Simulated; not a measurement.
BaHI:

```
Ba I H
1.0
     4.82800    0.00000    0.00000
     0.00000    4.82800    0.00000
     0.00000    0.00000    7.86700
Ba I H
2 2 2
Direct
  0.50000 0.00000 0.81000
  0.00000 0.50000 0.19000
  0.50000 0.00000 0.32000
  0.00000 0.50000 0.68000
  0.50000 0.50000 0.00000
  0.00000 0.00000 0.00000
```

```yaml
Program: an electronic-structure code
Task: single point
Functional: PBE
Potentials_or_basis: built-in PAW
Cutoff: "420 eV (not typed: the program's choice for these potentials)"
k_mesh: 6 × 6 × 4
Occupations: fermi-dirac, width 0.05 eV
Spin: no spin polarisation
```

On this cell: pressure -0.8 GPa; largest force 0.617 eV/Å; band gap on the k mesh 2.37 eV, direct.

The same run follows on a disturbed copy (atoms moved at random, drawn with an rms of 0.05 Å):

```xyz
6
Lattice="4.8280 0.0000 0.0000 0.0000 4.8280 0.0000 0.0000 0.0000 7.8670" Properties=species:S:1:pos:R:3 pbc="T T T"
Ba    2.4206   -0.0051    6.3494
Ba    0.0059    2.3902    1.4670
I     2.4030    0.0612    2.5198
I    -0.0380    2.3779    5.3258
H     2.3827    2.3738    0.0358
H    -0.0016   -0.0406   -0.0118
```

Problem. What changes?

Solution. The energy moves by +0.3 meV/atom; pressure -0.8 GPa; largest force 0.652 eV/Å; band gap on the k mesh 2.40 eV, direct.

Forces in eV/Å, atoms in the order of the input:
```
Ba  -0.084 -0.067  0.643
Ba  -0.041  0.114 -0.562
I    0.019 -0.188  0.403
I    0.079  0.071 -0.363
H    0.032  0.042 -0.095
H   -0.004  0.028 -0.026
```

Stress tensor (GPa, compression positive):
```
-0.81  0.00 -0.01
 0.00 -0.73 -0.14
-0.01 -0.14 -0.74
```

Caveats: spin-orbit coupling is left out, which moves the levels of the heavy elements.

A k mesh can miss the band edges.

Time and hardware: of two timed runs behind this (PBE single point; inputs of 6 atoms), the shorter needed 4.8 s of wall time and the longer 15 s, on 2 threads of Intel Xeon at 2.6 GHz (Ice Lake). Launch command: `dft run input.yaml --threads 2 --pin off --max-ram 5120MiB --backend cpu --events-out ev --progress --plain --runs-dir out`. The hosts were shared, and the program was a development build.
